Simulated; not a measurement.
# SrC2: what changed settings do

The reference input for the program (plane-wave DFT with PAW):

```yaml
crystal:
  lattice:
    - [-2.05715, 2.05715, 3.383]
    - [2.05715, -2.05715, 3.383]
    - [2.05715, 2.05715, -3.383]
  atoms:
    - { symbol: Sr, position: [0.0, 0.0, 0.0] }
    - { symbol: C, position: [0.412, 0.412, 0.0] }
    - { symbol: C, position: [0.588, 0.588, 0.0] }
basis:
  ecutwfc: 420
kpoints:
  mp_grid: { grid: [6, 6, 6] }
hamiltonian:
  xc: pbe
scf:
  occupations: { method: gaussian, width: 0.1 }
output:
  forces: true
  stress: true
  eigenvalues: true
```

Command:

```bash
dft run input.yaml --threads 1 --pin off --max-ram 1331MiB --backend cpu --events-out ev --progress --plain --runs-dir out
```

The run converges in 7 SCF iterations on 30 irreducible k-points: pressure 7.05 GPa, largest force 6.554 eV/Å, gap on the sampled k-points 1.94 eV.

These settings were drawn at random to show what each does; none of the numbers is a converged property of the crystal. Each trial's input is given as a difference from the reference's; energies are extrapolated to zero smearing where there is one, and pressure is positive in compression.

**Question.** Trial 1:

```diff
 basis:
-  ecutwfc: 420
+  ecutwfc: 180
 scf:
+  n_extra_bands: 1
```

How does this run end?

**Answer.** The run converges in 7 SCF iterations on 30 irreducible k-points: energy 1.70 eV per atom above the reference, pressure 8.88 GPa (unreliable at so low a cutoff), largest force 6.222 eV/Å (unreliable too), gap on the sampled k-points 1.80 eV. It warns that the cutoff lies under the recommended one, 420 eV for these potentials.

**Question.** Trial 2:

```diff
 basis:
+  ecutrho_ratio: 2
 hamiltonian:
+  dispersion: d4
 scf:
-  occupations: { method: gaussian, width: 0.1 }
+  occupations: { method: tetrahedron }
+  max_iter: 97
```

What does the program give?

**Answer.** The run converges in 7 SCF iterations on 30 irreducible k-points: pressure 5.95 GPa, largest force 6.572 eV/Å, gap on the sampled k-points 1.94 eV. It warns that the printed bands weren't solved further after the SCF; that the density cutoff lies under the recommended one; that forces and stress under tetrahedra may miss the energy's slope.

**Question.** Trial 3:

```diff
 basis:
-  ecutwfc: 420
+  ecutwfc: "27 Ry"
+  ecutrho_ratio: 12
 hamiltonian:
+  dispersion: d3bjatm
 scf:
-  occupations: { method: gaussian, width: 0.1 }
+  occupations: { method: tetrahedron_uncorrected }
```

What does the program give?

**Answer.** The run converges in 6 SCF iterations on 30 irreducible k-points: pressure 5.83 GPa, largest force 6.592 eV/Å, gap on the sampled k-points 1.94 eV. It warns that the printed bands weren't solved further after the SCF; that the cutoff lies under the recommended one, 420 eV for these potentials.

**Question.** Trial 4:

```diff
 hamiltonian:
-  xc: pbe
+  xc: rpbe
 output:
+  dos: { method: smearing }
```

What does the program give?

**Answer.** The run converges in 7 SCF iterations on 30 irreducible k-points: pressure 9.37 GPa, largest force 6.848 eV/Å, gap on the sampled k-points 2.05 eV. Forces of RPBE on these PAW sets can be off by 10 %.

**Question.** Trial 5:

```diff
 kpoints:
-  mp_grid: { grid: [6, 6, 6] }
+  mp_grid: { grid: [2, 2, 2] }
 hamiltonian:
-  xc: pbe
+  xc: pbesol
```

How does this run end?

**Answer.** The run converges in 6 SCF iterations on 4 irreducible k-points: pressure 5.75 GPa, largest force 6.406 eV/Å, gap on the sampled k-points 1.78 eV.

**Question.** Trial 6 (volume scaled):

```diff
 crystal:
   lattice:
-    - [-2.05715, 2.05715, 3.383]
-    - [2.05715, -2.05715, 3.383]
-    - [2.05715, 2.05715, -3.383]
+    - [-1.9868918288, 1.9868918288, 3.2674598628]
+    - [1.9868918288, -1.9868918288, 3.2674598628]
+    - [1.9868918288, 1.9868918288, -3.2674598628]
 basis:
+  ecutrho_ratio: 3
 kpoints:
-  mp_grid: { grid: [6, 6, 6] }
+  mp_grid: { grid: [6, 7, 5] }
 hamiltonian:
-  xc: pbe
+  xc: pw92
```

How does this run end?

**Answer.** The run converges in 6 SCF iterations on 106 irreducible k-points: pressure 13.71 GPa, largest force 10.671 eV/Å, gap on the sampled k-points 1.72 eV. It warns that the density cutoff lies under the recommended one; that the mesh lowers the symmetry.

**Question.** Trial 7:

```diff
-basis:
-  ecutwfc: 420
+basis: {}
 kpoints:
-  mp_grid: { grid: [6, 6, 6] }
+  mp_grid: { grid: [4, 4, 4] }
 hamiltonian:
+  pseudopotentials: { kind: nc }
 scf:
-  occupations: { method: gaussian, width: 0.1 }
+  occupations: { method: fixed }
```

What does the program give?

**Answer.** The run converges in 8 SCF iterations on 13 irreducible k-points: at 1116 eV, the cutoff that these potentials take when none is typed, pressure 7.00 GPa, largest force 6.514 eV/Å, gap on the sampled k-points 1.94 eV.

**Question.** Trial 8:

```diff
 hamiltonian:
-  xc: pbe
+  xc: blyp
 scf:
-  occupations: { method: gaussian, width: 0.1 }
+  occupations: { method: fixed }
```

What does the program give?

**Answer.** The run converges in 6 SCF iterations on 30 irreducible k-points: pressure 8.33 GPa, largest force 6.019 eV/Å, gap on the sampled k-points 2.12 eV. Forces of BLYP on these PAW sets can be off by 10 %.

Cost: 9 timed runs behind this (inputs of 3 atoms) took 1.4 to 14 s of wall time each (median 3.9 s), on one thread (processor not recorded). Of these: PBEsol single point, 1.4 s; BLYP single point, 3.2 s; PBE+D3(BJ)+ATM single point, 3.7 s; RPBE single point, 3.9 s; PBE single point (3 runs), 1.8 to 5.1 s each; PBE+D4 single point, 5.3 s. Each time covers all that its run computed. The program was a development build.
